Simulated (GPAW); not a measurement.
# HoRh in GPAW: convergence with k mesh

HoRh:

```
CELL_PARAMETERS angstrom
3.38800 0.00000 0.00000
0.00000 3.38800 0.00000
0.00000 0.00000 3.38800
ATOMIC_POSITIONS crystal
Ho 0.00000 0.00000 0.00000
Rh 0.50000 0.50000 0.50000
```

| Property | Result |
| --- | --- |
| Program | GPAW 26.7.0 |
| Task | convergence study |
| Functional | r2SCAN |
| Potentials or basis | GPAW PAW data sets (gpaw-data 1.2.1) |
| Cutoff | 800 eV |
| Basis | pw |
| k mesh | 2 × 2 × 2 |
| Occupations | fermi-dirac, width 0.05 eV |
| Spin | collinear spin, ferromagnetic start |
| Starting moments | [4.0, 0.6] μB |

These are the settings of the first run; the series varies k mesh, with any setting tied to it.

Hardware: 1 thread of Arm Neoverse V1, with other jobs on the host.

Q: The values tried are 2 × 2 × 2, 3 × 3 × 3, 4 × 4 × 4, 5 × 5 × 5, 6 × 6 × 6, 7 × 7 × 7, 9 × 9 × 9, loosest first. From which on does the pressure stay within 0.1 GPa of the tightest run that finished?

A: From 7 × 7 × 7 on.

```
   k mesh  energy less the tightest run, at zero smearing (meV/atom)  pressure (GPa)  largest site moment (μB)  SCF cycles  CPU time (s)  peak memory (GiB)
2 × 2 × 2                                                     440.00           -0.16                      3.72          18            76                  1
3 × 3 × 3                                                    -185.68           -0.48                      3.78          19            78                  1
4 × 4 × 4                                                     133.43            1.44                      3.74          21           180                1.1
5 × 5 × 5                                                     -35.37            0.36                      3.76          20           180                1.1
6 × 6 × 6                                                      27.66            0.26                      3.73          20           330                1.1
7 × 7 × 7                                                      -7.86            0.59                      3.73          19           310                1.1
9 × 9 × 9                                                       0.00            0.59                      3.74          20           570                1.1
```

Against the tightest run, the largest site moment stays within 0.02 μB from 4 × 4 × 4 on. Not settled before the last step: the energy (to 1 meV/atom). Meshes of other sizes hit other points, so gaps and Fermi surfaces needn't settle smoothly. The tightest run that finished is the yardstick and may itself not be fully converged.

Caveat, for the tightest run too: one-centre terms of the f shell are cut off; the magnetic or orbital state may not be the lowest; the PAW data sets were made with another functional, which shifts forces and pressure a little; spin-orbit coupling is left out, which moves the levels of the heavy elements; without U or exact exchange the f levels are misplaced, which can close gaps and shift moments and volumes. The state reached can hang on the start; a lower one may exist.
